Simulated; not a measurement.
# Bi2Te2Se (R-3m): notebook

Aim: see how the results for Bi2Te2Se move with the level of theory and the settings. Levels: PBE, PBE+D3(BJ), PBE+D3(BJ)-ATM, PBE+D4. Tasks: relaxation of cell and atoms.

Program: an electronic-structure code. These are calculated values, not measurements. Logs are shortened: lines on timing, memory, paths and dates and some standing lists are left out, and cuts for length are marked.

## Step 1: Starting point

It takes space group R-3m (No. 166, trigonal). Conventional cell: a = 4.322 Å, b = 4.322 Å, c = 31.757 Å, α = 90.00°, β = 90.00°, γ = 120.00°. Bi (site symmetry 3m) is surrounded by 3 Te at 3.05 Å and 3 Se at 3.11 Å. Te (site symmetry 3m) has 3 Bi at 3.05 Å as nearest neighbours. Around Se (site symmetry -3m) lie 6 Bi at 3.11 Å.

The cell is a database's computed one.

## Step 2: Relaxation of cell and atoms, PBE

input.yaml

```yaml
crystal:
  lattice:
    - [2.1609687617, 1.2476358963, 10.5855712543]
    - [-2.1609687617, 1.2476358963, 10.5855712543]
    - [0.0, -2.4952717926, 10.5855712543]
  atoms:
    - { symbol: Bi, position: [0.39172124, 0.39172124, 0.39172124] }
    - { symbol: Bi, position: [0.60827876, 0.60827876, 0.60827876] }
    - { symbol: Te, position: [0.78040487, 0.78040487, 0.78040487] }
    - { symbol: Te, position: [0.21959513, 0.21959513, 0.21959513] }
    - { symbol: Se, position: [0.0, 0.0, 0.0] }
hamiltonian:
  xc: pbe
  pseudopotentials: { kind: paw }
kpoints:
  mp_grid: { grid: [7, 7, 7] }
scf:
  occupations: { method: fermi_dirac, width: 0.05 }
output:
  forces: true
  stress: true
  eigenvalues: true
relax:
  f_tol: 0.01
  max_steps: 40
  cell: { stress_tol: 0.05 }
```

Potentials or basis: built-in PAW.

On the command line:

```console
dft run input.yaml --threads 2 --pin off --max-ram 5632MiB --backend cpu --events-out ev --progress --plain --runs-dir out
```

What it wrote:

```text
Warning: RAYON_NUM_THREADS=2 ignored (pool sized by the plan → 2); use --threads N
basis.fft_grid_basis auto: the FFT boxes are laid along the combinations [[1, 0, -1], [0, 1, -1], [0, 0, 1]] of the cell's own vectors, 4.322, 4.322 and 10.876 Å long. The dense box has 30×30×75 points. Along the cell's own vectors, as sized, it would have 75×75×75, 6.25 times as many. Of the 12 symmetry operations that the crystal satisfies within crystal.symmetry.tolerance (time reversal apart; of a slab, those that keep its plane) the dense box along the cell's own vectors carries 12, and the one as laid loses 8 of those. basis.fft_grid_basis: typed keeps the cell's own vectors: state it where this run's energies or levels are differenced outside the engine with another run's, or held beside a run that keeps those vectors.
Engine: dft, aarch64-unknown-linux-gnu
Pseudopotentials: kind: paw
Pseudopotential: Bi, paw, valence charge 15, recommended cutoff 420 eV (normal), Bi.paw
Pseudopotential: Te, paw, valence charge 16, recommended cutoff 420 eV (normal), Te.paw
Pseudopotential: Se, paw, valence charge 16, recommended cutoff 420 eV (normal), Se.paw
Functional definition: PBE
  parameter kappa = 0.804
  parameter beta = 0.06672455060314922
  exchange = pbe_x(kappa = kappa, mu = beta*pi^2/3)
  correlation = pbe_c(beta = beta)
Crystal: 5 atoms, lattice volume = 171.239 Å³
Basis set: ecut = 420 eV, 3335 PW (Γ), FFT grids on a1−a3, a2−a3, a3, exchange–correlation on 60×60×150 points (8 copies of the dense FFT grid, shifted against one another)
Bands: 47, of which v1, the nominal top of the filled ones, is band 39 counted from 1 (38 counted from 0)
Symmetry: 12 space group operations
Space group: R-3m (ITA 166), of the structure as read, at distance tolerance 5.6e-5 Å
k-points: 44 of 343
Non-local potential: Bi, projectors of the file, l = 0: 2, l = 1: 2, l = 2: 2, l = 3: 2
Non-local potential: Te, projectors of the file, l = 0: 2, l = 1: 2, l = 2: 2, l = 3: 2
Non-local potential: Se, projectors of the file, l = 0: 2, l = 1: 2, l = 2: 3, l = 3: 1
PAW form: soft (Blöchl's): semilocal exchange-correlation on the pseudo side does not see the compensation charge
PAW one-centre angular grid: Bi, 590 points (default); XC on 64 Gauss nodes
PAW one-centre angular grid: Te, 590 points (default); XC on 64 Gauss nodes
PAW one-centre angular grid: Se, 590 points (default); XC on 64 Gauss nodes
Initial density: superposition of atomic densities (neutral atoms: chi_scale 0, normalization atom), corrected by the library's trained network
Initial wavefunctions: pseudopotential atomic-orbital guess
Functional: x = pbe(κ = 0.804, μ = 0.2195149727645171), c = pbe(β = 0.06672455060314922)
SCF iter   1: F=—  HF=-44223.617616 eV  |F-HF|=—  |Δ(HF+E_count)|=         —  Δρ=1.07e-3  dr2=2.85e-3  ethr=1.77e-3  ⟨swp⟩=8.7  Hψ=8815  notcnv=0  defer=5
preconditioner: auto → Resta (q_TF=auto, 2.393 Å⁻¹)  ε∞=4.0  [insulator: Δε(μ)=0.467 eV  Ē_g=8.626 eV  σ=0.050 eV  W_gap=0.98  n_scr=44 (ndim 8)  ℏωp=15.0 eV  f_vac=0.050  D(μ)=0.00/eV (n_scr^D=0)  ε∞_Penn≈4.0]
SCF iter   2: F=—  HF=-44223.615114 eV  |F-HF|=—  |Δ(HF+E_count)|=   2.50e-3  Δρ=5.52e-4  dr2=4.25e-4  ethr=3.66e-6  ⟨swp⟩=3.0  Hψ=4340  notcnv=0  defer=23
SCF iter   3: F=—  HF=-44223.615385 eV  |F-HF|=—  |Δ(HF+E_count)|=   2.72e-4  Δρ=3.00e-4  dr2=1.61e-4  ethr=5.45e-7  ⟨swp⟩=2.2  Hψ=3224  notcnv=0  defer=23
SCF iter   4: F=—  HF=-44223.615571 eV  |F-HF|=—  |Δ(HF+E_count)|=   1.86e-4  Δρ=1.03e-4  dr2=7.49e-5  ethr=2.06e-7  ⟨swp⟩=3.0  Hψ=3676  notcnv=0  defer=23
SCF iter   5: F=—  HF=-44223.615430 eV  |F-HF|=—  |Δ(HF+E_count)|=   1.41e-4  Δρ=4.21e-5  dr2=9.06e-6  ethr=9.60e-8  ⟨swp⟩=2.3  Hψ=2964  notcnv=0  defer=23
SCF iter   6: F=—  HF=-44223.615434 eV  |F-HF|=—  |Δ(HF+E_count)|=   3.91e-6  Δρ=1.59e-5  dr2=5.54e-7  ethr=1.16e-8  ⟨swp⟩=2.0  Hψ=2405  notcnv=0  defer=23
SCF iter   7: F=-44223.615434 eV  HF=-44223.615434 eV  |F-HF|=9.71e-9  |Δ(HF+E_count)|=   7.08e-7  Δρ=4.30e-6  dr2=5.58e-8  ethr=1.28e-10  ⟨swp⟩=9.8  Hψ=11902  notcnv=0
SCF 1 converged in 7 iterations: F = -44223.615434 eV  dr2 = 5.58e-8
[... 41 lines left out ...]
SCF iter   1: F=—  HF=-44223.621567 eV  |F-HF|=—  |Δ(HF+E_count)|=         —  Δρ=2.28e-4  dr2=2.22e-6  ethr=3.43e-7  ⟨swp⟩=3.8  Hψ=14279  notcnv=0
preconditioner: auto → Resta (q_TF=auto, 2.387 Å⁻¹)  ε∞=4.0  [insulator: Δε(μ)=0.456 eV  Ē_g=8.553 eV  σ=0.050 eV  W_gap=0.98  n_scr=44 (ndim 8)  ℏωp=14.9 eV  f_vac=0.054  D(μ)=0.00/eV (n_scr^D=0)  ε∞_Penn≈4.0]
SCF iter   2: F=—  HF=-44223.623426 eV  |F-HF|=—  |Δ(HF+E_count)|=   1.86e-3  Δρ=1.15e-4  dr2=5.66e-7  ethr=2.84e-9  ⟨swp⟩=2.3  Hψ=3754  notcnv=0
SCF iter   3: F=—  HF=-44223.624014 eV  |F-HF|=—  |Δ(HF+E_count)|=   5.88e-4  Δρ=1.44e-5  dr2=4.06e-7  ethr=7.25e-10  ⟨swp⟩=2.0  Hψ=2633  notcnv=0
SCF iter   4: F=—  HF=-44223.624021 eV  |F-HF|=—  |Δ(HF+E_count)|=   7.22e-6  Δρ=4.24e-6  dr2=8.09e-9  ethr=5.20e-10  ⟨swp⟩=1.3  Hψ=2130  notcnv=0
SCF iter   5: F=—  HF=-44223.624022 eV  |F-HF|=—  |Δ(HF+E_count)|=   7.50e-7  Δρ=5.10e-7  dr2=7.58e-10  ethr=1.04e-11  ⟨swp⟩=2.0  Hψ=3786  notcnv=0
SCF iter   6: F=—  HF=-44223.624022 eV  |F-HF|=—  |Δ(HF+E_count)|=   1.46e-9  Δρ=2.54e-7  dr2=2.71e-10  ethr=1.00e-12  ⟨swp⟩=2.0  Hψ=3784  notcnv=0
SCF iter   7: F=—  HF=-44223.624022 eV  |F-HF|=—  |Δ(HF+E_count)|=  1.89e-10  Δρ=9.79e-8  dr2=5.20e-11  ethr=1.00e-12  ⟨swp⟩=2.0  Hψ=2337  notcnv=0
SCF iter   8: F=-44223.624022 eV  HF=-44223.624022 eV  |F-HF|=0.00e0  |Δ(HF+E_count)|=  5.82e-11  Δρ=3.21e-8  dr2=3.07e-12  ethr=1.00e-12  ⟨swp⟩=5.7  Hψ=6991  notcnv=0
SCF 5 converged in 8 iterations: F = -44223.624022 eV  dr2 = 3.07e-12
relax step   5: F+E_penalty+E_count = -44223.62402188 eV  Δ(F+E_penalty+E_count) = -3.885e-4 eV  max|allowed force component| = 3.149e-3 eV/Å  Δτ_max = 0.0000 Å  P = +0.017 GPa  Ω = 173.834 Å³  stress off target by 2.12e-2 GPa  SCF on the basis re-selected at this cell (its energy is not comparable with the rows above)  (8 SCF iters)
basis re-selected at this cell: Δ(F+E_penalty+E_count) = -3.885e-4 eV, ΔP = -0.001 GPa vs the last step (what re-selecting the basis moved, of the pressure what is left beyond the Pulay correction that the steps carried, after the strain that the cell walked since its last selection, with what the two solves' SCF thresholds leave and, on support functions, any second-order correction that the steps lacked; it is no measure of the basis error at this ecutwfc). This SCF's stress stands 2.12e-2 GPa from its target on what of the cell is left free (relax.cell.stress_tol is 5.00e-2 GPa) and its largest allowed force component is 3.15e-3 eV/Å (relax.f_tol is 1.00e-2 eV/Å): within both
SCF converged after 8 iterations
Free energy (F): -44223.624022 eV
Harris-Foulkes:  -44223.624022 eV  (|F-HF|=0.00e0)
Internal energy: -44223.623950 eV  (E = F + TS)
E sigma→0 (E₀):  -44223.623986 eV
Entropy (-TS):   -0.000072 eV (-0.014 meV/atom)
Fermi energy:    8.006469 eV
--- Per-component energies (eV) ---
  E_band       = -1189.817411
  E_kinetic    = 1079.446818
  E_local      = -9058.360248  (includes V_loc(G=0)·N_el)
  E_nonlocal   = -93.471274
  E_hartree    = 4294.768361
  E_xc         = -655.240402
  E_vxc        = -594.258019  (∫ρ·V_xc dr)
  E_paw        = -32561.404167  (= ΣΔE_a)
  E_vpaw       = -1112.709673  (= ΣTr[D̂ρ^β])
  E_aug_tail   = -0.001805  (compensation charges beyond the density's cutoff)
  E_ewald      = -7229.361232
  E_smearing   = -0.000072  (= −TS)
  E_closure    = 0.000000  (closes the sum)
  Σ components = -44223.624022   (vs F -44223.624022, Δ=0.00e0)
--- Forces (eV/Å), atoms counted from 1 ---
  atom   1  Bi    -0.00000000     0.00000000    -0.00314865
  atom   2  Bi     0.00000000    -0.00000000     0.00314865
  atom   3  Te    -0.00000000     0.00000000     0.00202718
  atom   4  Te     0.00000000    -0.00000000    -0.00202718
  atom   5  Se    -0.00000000     0.00000000     0.00000000
  max |Σ_I F_I| component: 2.31e-18 eV/Å
--- Stress (GPa, compression-positive) ---
        0.021240       0.000000      -0.000000
        0.000000       0.021240      -0.000000
       -0.000000      -0.000000       0.008172
  P = ⅓ Tr σ = 0.0169 GPa (0.169 kbar)
--- Band table (eV; the first three rows and the last of 44) ---
  k-point 0: bands = ["-39.2176", "-39.2146", "-39.2146", "-39.2010", "-39.2010", "-28.4323", "-28.4323", "-28.4320", "-28.4320", "-28.4263", "-28.4263", "-28.4258", "-28.4258", "-28.4232", "-28.4230", "-15.0860", "-15.0860", "-15.0842", "-15.0842", "-15.0773", "-15.0757", "-15.0733", "-15.0733", "-15.0699", "-15.0699", "-5.6217", "-4.4710", "-3.6616", "-0.8684", "-0.4725", "5.9786", "6.0930", "6.0930", "6.1118", "6.7633", "6.7633", "7.1586", "7.1586", "7.7613", "8.2174", "9.1452", "9.1452", "9.9524", "10.2949", "10.2949", "13.6658", "14.2577"]
  k-point 1: bands = ["-39.2176", "-39.2146", "-39.2146", "-39.2010", "-39.2010", "-28.4323", "-28.4321", "-28.4320", "-28.4318", "-28.4263", "-28.4263", "-28.4259", "-28.4258", "-28.4230", "-28.4229", "-15.0873", "-15.0851", "-15.0832", "-15.0815", "-15.0762", "-15.0755", "-15.0739", "-15.0735", "-15.0712", "-15.0698", "-5.4673", "-4.3101", "-3.5689", "-0.9726", "-0.6656", "5.0871", "5.3571", "5.7125", "5.8489", "6.6157", "6.8038", "7.0293", "7.0531", "7.2543", "9.1029", "9.5960", "9.6592", "10.0353", "10.4061", "10.7025", "13.0842", "13.6785"]
  k-point 2: bands = ["-39.2175", "-39.2146", "-39.2146", "-39.2010", "-39.2010", "-28.4323", "-28.4320", "-28.4316", "-28.4313", "-28.4265", "-28.4263", "-28.4261", "-28.4257", "-28.4227", "-28.4226", "-15.0915", "-15.0881", "-15.0793", "-15.0783", "-15.0763", "-15.0754", "-15.0734", "-15.0710", "-15.0695", "-15.0691", "-5.0410", "-3.8667", "-3.3464", "-1.4326", "-1.1112", "3.9145", "4.8044", "4.9938", "5.1727", "6.0439", "6.0747", "6.8622", "7.0272", "7.3309", "8.9390", "9.8483", "10.0674", "10.6194", "10.9829", "11.8014", "12.2328", "14.0333"]
  k-point 43: bands = ["-39.2176", "-39.2146", "-39.2146", "-39.2010", "-39.2010", "-28.4323", "-28.4321", "-28.4320", "-28.4318", "-28.4263", "-28.4263", "-28.4259", "-28.4258", "-28.4230", "-28.4229", "-15.0873", "-15.0851", "-15.0832", "-15.0815", "-15.0762", "-15.0755", "-15.0739", "-15.0735", "-15.0712", "-15.0698", "-5.4550", "-4.3937", "-3.4440", "-1.2399", "-0.4446", "5.0247", "5.6185", "5.7303", "5.8604", "6.2097", "6.5002", "7.1670", "7.1989", "7.6082", "8.8281", "9.4475", "9.6298", "10.2345", "10.5266", "10.7379", "13.1594", "13.8411"]
--- Relaxed structure (4 steps of the walk, 4 accepted, 1 SCFs on fresh bases) ---
  F+E_penalty+E_count = -44223.62402188 eV   max|allowed force component| = 3.149e-3 eV/Å   (the final SCF, on the basis selected at the relaxed cell)
  cell:  # Å, volume = 173.8338 Å³
    - [2.1751102147549095, 1.2558004680058517, 10.606720089775312]
    - [-2.1751102147549095, 1.2558004680058517, 10.606720089775312]
    - [-6.896908085812062e-34, -2.5116009360117033, 10.606720089775312]
  atoms:
    - { symbol: Bi, position: [0.39193202001684885, 0.39193202001684885, 0.39193202001684885] }
    - { symbol: Bi, position: [0.6080679799831512, 0.6080679799831512, 0.6080679799831512] }
    - { symbol: Te, position: [0.780767191087653, 0.780767191087653, 0.780767191087653] }
    - { symbol: Te, position: [0.21923280891234678, 0.21923280891234678, 0.21923280891234678] }
    - { symbol: Se, position: [-3.2775245365660104e-20, -3.277524536566019e-20, -3.277524536566019e-20] }
```

Wall time 58 s (2 threads of Arm Neoverse V1, shared host); peak memory 0.64 GiB.

What came out:

- Free energy: -44223.6240 eV
- Relaxed volume: 34.77 Å³/atom
- Relaxed cell: a = 10.900 Å, b = 10.900 Å, c = 10.900 Å, α = 23.02°, β = 23.02°, γ = 23.02°
- Space group after relaxing (to 0.05 Å): R-3m (No. 166)
- Energy gained by relaxing: 1.7 meV/atom
- Ionic steps: 5
- Pressure after relaxing: 0.0 GPa
- Largest force after relaxing: 0.003 eV/Å
- Band gap on the k mesh: 0.46 eV, direct

Forces in eV/Å, atoms in the order of the input:
```
Bi   0.000  0.000 -0.003
Bi   0.000  0.000  0.003
Te   0.000  0.000  0.002
Te   0.000  0.000 -0.002
Se   0.000  0.000  0.000
```

Step by step:
```
step  energy change (eV)  largest force (eV/Å)  volume (Å³)
   1              0.0000                0.1394       171.24
   2             -0.0029                0.1249       174.75
   3             -0.0077                0.0123       174.66
   4             -0.0082                0.0032       173.83
   5             -0.0086                0.0031       173.83
```

Final structure:
```xyz
5
Lattice="2.1751 1.2558 10.6067 -2.1751 1.2558 10.6067 0.0000 -2.5116 10.6067" Properties=species:S:1:pos:R:3 pbc="T T T"
Bi    0.0000    0.0000   12.4713
Bi    0.0000    0.0000   19.3488
Te    0.0000    0.0000   24.8441
Te    0.0000    0.0000    6.9760
Se    0.0000    0.0000    0.0000
```

Caveat: odd divisions of the mesh miss points on the zone boundary, where band edges often lie, so the gap on the mesh can be too wide; the plane-wave basis is chosen anew once the cell has moved, so the energies of steps on either side of that aren't comparable; spin-orbit coupling is left out, which as a rule narrows the gap of such compounds by several tenths of an eV.

## Step 3: Relaxation of cell and atoms, PBE+D3(BJ)

input.yaml: that of step 2 with these lines changed.

```diff
@@ -14,2 +14,3 @@
   pseudopotentials: { kind: paw }
+  dispersion: d3bj
 kpoints:
@@ -22,2 +23,6 @@
   eigenvalues: true
+  write_density: true
+  write_potential: true
+  elf: true
+  volumetric_format: npy
 relax:
```

Potentials or basis: built-in PAW.

On the command line:

```console
dft run input.yaml --threads 2 --pin off --max-ram 5632MiB --backend cpu --events-out ev --progress --plain --runs-dir out
```

What it wrote:

```text
Warning: RAYON_NUM_THREADS=2 ignored (pool sized by the plan → 2); use --threads N
basis.fft_grid_basis auto: the FFT boxes are laid along the combinations [[1, -1, 0], [0, 1, 0], [0, -1, 1]] of the cell's own vectors, 4.322, 10.876 and 4.322 Å long. The dense box has 30×75×30 points. Along the cell's own vectors, as sized, it would have 75×75×75, 6.25 times as many. Of the 12 symmetry operations that the crystal satisfies within crystal.symmetry.tolerance (time reversal apart; of a slab, those that keep its plane) the dense box along the cell's own vectors carries 12, and the one as laid loses 8 of those. basis.fft_grid_basis: typed keeps the cell's own vectors: state it where this run's energies or levels are differenced outside the engine with another run's, or held beside a run that keeps those vectors. Those combinations have planes normal to reciprocal vector 3, as the cell's own vectors have. Each planar average written beside output.write_density, output.write_potential has a row for each plane of the box: 30. The volumetric files lie along those combinations, not along the cell's own vectors: a cube or XSF file states them, and fields.json those of NumPy files.
Engine: dft, aarch64-unknown-linux-gnu
Pseudopotentials: kind: paw
Pseudopotential: Bi, paw, valence charge 15, recommended cutoff 420 eV (normal), Bi.paw
Pseudopotential: Te, paw, valence charge 16, recommended cutoff 420 eV (normal), Te.paw
Pseudopotential: Se, paw, valence charge 16, recommended cutoff 420 eV (normal), Se.paw
Functional definition: PBE
  parameter kappa = 0.804
[... 151 lines left out ...]
--- Relaxed structure (6 steps of the walk, 6 accepted, 1 SCFs on fresh bases) ---
  F+E_penalty+E_count = -44225.72522363 eV   max|allowed force component| = 9.524e-4 eV/Å   (the final SCF, on the basis selected at the relaxed cell)
  cell:  # Å, volume = 158.6892 Å³
    - [2.1490533117121293, 1.2407565080198544, 9.918873369904237]
    - [-2.1490533117121293, 1.2407565080198544, 9.918873369904237]
    - [-1.2460752411743505e-33, -2.4815130160397088, 9.918873369904237]
  atoms:
    - { symbol: Bi, position: [0.3949163182759006, 0.3949163182759006, 0.3949163182759006] }
    - { symbol: Bi, position: [0.6050836817240995, 0.6050836817240995, 0.6050836817240995] }
    - { symbol: Te, position: [0.7878403807160483, 0.7878403807160483, 0.7878403807160483] }
    - { symbol: Te, position: [0.21215961928395197, 0.21215961928395197, 0.21215961928395197] }
    - { symbol: Se, position: [-5.462540894276571e-21, -5.462540894276568e-21, -5.462540894276852e-21] }
```

It took 98 s on 2 threads of Arm Neoverse V1, shared host; peak memory 0.64 GiB.

What came out:

- Free energy: -44225.7252 eV
- Relaxed volume: 31.74 Å³/atom
- Relaxed cell: a = 10.225 Å, b = 10.225 Å, c = 10.225 Å, α = 24.27°, β = 24.27°, γ = 24.27°
- Space group after relaxing (to 0.05 Å): R-3m (No. 166)
- Energy gained by relaxing: 17.3 meV/atom
- Ionic steps: 7
- Pressure after relaxing: 0.0 GPa
- Band gap on the k mesh: 0.07 eV, direct

Step by step:
| step | energy change (eV) | largest force (eV/Å) | volume (Å³) |
| --- | --- | --- | --- |
| 1 | 0.0000 | 0.1291 | 171.24 |
| 2 | -0.0635 | 0.1420 | 159.45 |
| 3 | -0.0826 | 0.0157 | 157.83 |
| 4 | -0.0880 | 0.0401 | 158.99 |
| 5 | -0.0884 | 0.0090 | 158.38 |
| 6 | -0.0885 | 0.0008 | 158.69 |
| 7 | -0.0866 | 0.0010 | 158.69 |

Final structure:
```yaml
crystal:
  lattice:
    - [2.14905, 1.24076, 9.91887]
    - [-2.14905, 1.24076, 9.91887]
    - [0.00000, -2.48151, 9.91887]
  atoms:
    - { symbol: Bi, position: [0.39492, 0.39492, 0.39492] }
    - { symbol: Bi, position: [0.60508, 0.60508, 0.60508] }
    - { symbol: Te, position: [0.78784, 0.78784, 0.78784] }
    - { symbol: Te, position: [0.21216, 0.21216, 0.21216] }
    - { symbol: Se, position: [0.00000, 0.00000, 0.00000] }
```

Caveat: odd divisions of the mesh miss points on the zone boundary, where band edges often lie, so the gap on the mesh can be too wide; the plane-wave basis is chosen anew once the cell has moved, so the energies of steps on either side of that aren't comparable; spin-orbit coupling is left out, which as a rule narrows the gap of such compounds by several tenths of an eV.

(Part 1 of 2 ends here.)
